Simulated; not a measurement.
## Density of states of CdTe

```cif
data_structure
_symmetry_space_group_name_H-M 'F-43m'
_symmetry_Int_Tables_number 216
_cell_length_a 6.4100
_cell_length_b 6.4100
_cell_length_c 6.4100
_cell_angle_alpha 90.000
_cell_angle_beta 90.000
_cell_angle_gamma 90.000
_cell_volume 263.37
loop_
_atom_site_label
_atom_site_type_symbol
_atom_site_symmetry_multiplicity
_atom_site_Wyckoff_symbol
_atom_site_fract_x
_atom_site_fract_y
_atom_site_fract_z
_atom_site_occupancy
Cd1 Cd 4 a 0.00000 0.00000 0.00000 1
Te1 Te 4 c 0.25000 0.25000 0.25000 1
```

The runs use the primitive cell with vectors (0.000, 3.205, 3.205), (3.205, 0.000, 3.205), (3.205, 3.205, 0.000) Å, to which the k mesh refers.

The cell is COD entry 1010539, as deposited and not checked against the literature; nothing was relaxed. It differs from other determinations.

No spin–orbit coupling, which matters for the heavy atoms here.

Computed with an electronic-structure code, DFT, PBE, all-electron LAPW, scalar-relativistic.

Numerical set-up: a Γ-centred 9×9×9 k mesh, Fermi–Dirac smearing of 0.08 eV, basis error target 1 meV/atom, no spin polarisation.

States per eV and cell, averaged over 0.6 eV, from -8.9 to 4.1 eV, with energies (bin centres) from the valence-band top; empty bins are left out. The partial columns, the largest 3 alone, are projections on Löwdin-orthogonalised atomic shells (those that the program's projection atoms carry: the occupied ones and, for some elements, an empty d or f shell; other empty shells have no column), summed over atoms of an element. Weights on diffuse s and p shells depend on that basis and aren't pure angular character.

| E (eV) | total | Cd 4d | Te 5p | Cd 5s |
| --- | --- | --- | --- | --- |
| -8.7 | 0.12 | 0.11 | 0.01 | 0.00 |
| -8.1 | 14.70 | 14.25 | 0.30 | 0.05 |
| -7.5 | 1.85 | 1.55 | 0.02 | 0.03 |
| -4.5 | 1.56 | 0.02 | 0.94 | 0.55 |
| -3.9 | 0.95 | 0.03 | 0.57 | 0.28 |
| -3.3 | 0.40 | 0.02 | 0.24 | 0.09 |
| -2.7 | 0.93 | 0.03 | 0.79 | 0.05 |
| -2.1 | 1.86 | 0.05 | 1.65 | 0.06 |
| -1.5 | 2.15 | 0.07 | 1.94 | 0.04 |
| -0.9 | 1.70 | 0.06 | 1.55 | 0.01 |
| -0.3 | 0.44 | 0.02 | 0.40 | 0.00 |
| 1.5 | 0.02 | 0.00 | 0.01 | 0.01 |
| 2.1 | 0.34 | 0.00 | 0.09 | 0.17 |
| 2.7 | 1.31 | 0.00 | 0.33 | 0.49 |
| 3.3 | 1.83 | 0.00 | 0.44 | 0.58 |
| 3.9 | 0.79 | 0.00 | 0.12 | 0.16 |

**Question.** Which of the resolved shells contributes most in the top eV of the valence band?

**Answer.** Te 5p, with 91 % of all states there; Cd 4d follows with 4 %.

**Question.** Where is the centre of the filled Cd 4d states between -13 eV and the top of the filled states?

**Answer.** -8.08 eV from the valence-band top.

Run time: the run behind this (2 atoms in its input) took 28 s on one thread of Arm Neoverse V2. Command: `dft run input.yaml --threads 1 --pin off --max-ram 2048MiB --backend cpu --events-out ev --progress --plain --runs-dir out`. The host was shared, and the program was a development build.
